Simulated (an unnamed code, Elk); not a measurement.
**Density of states of Ni**

```
Ni
1.0
     0.00000    1.76795    1.76795
     1.76795    0.00000    1.76795
     1.76795    1.76795    0.00000
Ni
1
Direct
  0.00000 0.00000 0.00000
```

Conventional cell: a = 3.536 Å, b = 3.536 Å, c = 3.536 Å, α = 90.00°, β = 90.00°, γ = 90.00°. Around Ni (atom 1) lie 12 Ni at 2.50 Å.

The geometry is COD entry 2100640, unchecked; take it as a test cell.

Runs of this kind can end on a higher state of the open shell or of the magnetic order, so this needn't be the ground state of the method.

Theory: DFT, TB-mBJ exchange potential with LDA correlation, all-electron APW+lo, Dirac cores, scalar-relativistic bands (Elk 11.2.3 with local patches).

Sampling and basis: a Γ-centred 14×14×14 k mesh, Fermi–Dirac smearing of 0.0272 eV, R·Kmax = 8 on the mean sphere radius, lmax = 10, spin-polarised from start moments Ni up, ending with a cell moment of 0.73 μB; the unnamed code's LAPW agrees with Elk's plain run of this crystal in finding no gap and within 0.2 μB a magnetic atom in the moment (where the two part, Elk's levels and gaps are left out).

States per eV and cell, averaged over 0.4 eV, from -9.0 to 6.6 eV, with energies (bin centres) from the Fermi level; empty bins are left out. The partial columns, the largest 4 alone, are parts inside the muffin-tin spheres by angular momentum, or the part between the spheres (interstitial), summed over atoms of an element and both spins.

| E (eV) | spin-up | spin-down | Ni d | interstitial | Ni p | Ni s |
| --- | --- | --- | --- | --- | --- | --- |
| -8.9 | 0.00 | 0.01 | 0.00 | 0.01 | 0.00 | 0.01 |
| -8.5 | 0.00 | 0.03 | 0.00 | 0.01 | 0.00 | 0.01 |
| -8.1 | 0.01 | 0.04 | 0.00 | 0.02 | 0.00 | 0.02 |
| -7.7 | 0.02 | 0.04 | 0.00 | 0.03 | 0.00 | 0.03 |
| -7.4 | 0.03 | 0.05 | 0.00 | 0.04 | 0.01 | 0.04 |
| -7.0 | 0.04 | 0.06 | 0.00 | 0.05 | 0.01 | 0.04 |
| -6.6 | 0.05 | 0.07 | 0.01 | 0.06 | 0.01 | 0.05 |
| -6.2 | 0.07 | 0.08 | 0.01 | 0.07 | 0.01 | 0.06 |
| -5.8 | 0.09 | 0.10 | 0.02 | 0.08 | 0.02 | 0.06 |
| -5.4 | 0.13 | 0.12 | 0.05 | 0.10 | 0.02 | 0.07 |
| -5.0 | 0.31 | 0.18 | 0.21 | 0.15 | 0.03 | 0.09 |
| -4.7 | 0.79 | 0.35 | 0.72 | 0.26 | 0.05 | 0.11 |
| -4.3 | 1.17 | 0.52 | 1.23 | 0.31 | 0.06 | 0.09 |
| -3.9 | 1.06 | 0.62 | 1.29 | 0.27 | 0.06 | 0.05 |
| -3.5 | 1.13 | 0.39 | 1.26 | 0.19 | 0.05 | 0.02 |
| -3.1 | 1.64 | 0.73 | 2.04 | 0.24 | 0.06 | 0.02 |
| -2.7 | 1.58 | 0.96 | 2.21 | 0.23 | 0.06 | 0.02 |
| -2.3 | 1.30 | 1.04 | 2.08 | 0.18 | 0.05 | 0.01 |
| -2.0 | 1.63 | 1.94 | 3.21 | 0.25 | 0.08 | 0.02 |
| -1.6 | 1.85 | 1.80 | 3.38 | 0.19 | 0.07 | 0.02 |
| -1.2 | 0.63 | 1.07 | 1.55 | 0.09 | 0.04 | 0.01 |
| -0.8 | 0.14 | 0.64 | 0.69 | 0.06 | 0.03 | 0.01 |
| -0.4 | 0.13 | 0.64 | 0.68 | 0.05 | 0.02 | 0.01 |
| 0.0 | 0.12 | 1.06 | 1.08 | 0.06 | 0.03 | 0.02 |
| 0.4 | 0.13 | 1.02 | 1.04 | 0.06 | 0.03 | 0.02 |
| 0.7 | 0.13 | 0.40 | 0.40 | 0.06 | 0.04 | 0.02 |
| 1.1 | 0.12 | 0.18 | 0.17 | 0.07 | 0.05 | 0.02 |
| 1.5 | 0.12 | 0.17 | 0.15 | 0.07 | 0.05 | 0.02 |
| 1.9 | 0.12 | 0.16 | 0.13 | 0.07 | 0.05 | 0.02 |
| 2.3 | 0.12 | 0.15 | 0.11 | 0.08 | 0.06 | 0.02 |
| 2.7 | 0.12 | 0.14 | 0.10 | 0.08 | 0.06 | 0.02 |
| 3.1 | 0.12 | 0.13 | 0.09 | 0.08 | 0.06 | 0.02 |
| 3.4 | 0.11 | 0.12 | 0.08 | 0.08 | 0.06 | 0.01 |
| 3.8 | 0.11 | 0.11 | 0.07 | 0.07 | 0.06 | 0.01 |
| 4.2 | 0.10 | 0.10 | 0.06 | 0.07 | 0.06 | 0.01 |
| 4.6 | 0.09 | 0.09 | 0.05 | 0.06 | 0.05 | 0.01 |
| 5.0 | 0.08 | 0.08 | 0.04 | 0.06 | 0.05 | 0.01 |
| 5.4 | 0.07 | 0.06 | 0.04 | 0.05 | 0.04 | 0.01 |
| 5.8 | 0.07 | 0.04 | 0.03 | 0.04 | 0.03 | 0.01 |
| 6.1 | 0.09 | 0.05 | 0.04 | 0.04 | 0.02 | 0.03 |
| 6.5 | 0.11 | 0.11 | 0.07 | 0.06 | 0.03 | 0.06 |

**Question.** Which of the resolved shells contributes most within 0.3 eV of the Fermi level?

**Answer.** Ni d, with 91 % of all states there; Ni p follows with 2 %.

**Question.** Where is the centre of the filled Ni d states between -15 eV and the top of the filled states?

**Answer.** -2.42 eV from the Fermi level.

Wall-clock times: unnamed code, 67 s on one thread (processor not recorded). Some hosts were shared with other jobs. The unnamed code was a development build.
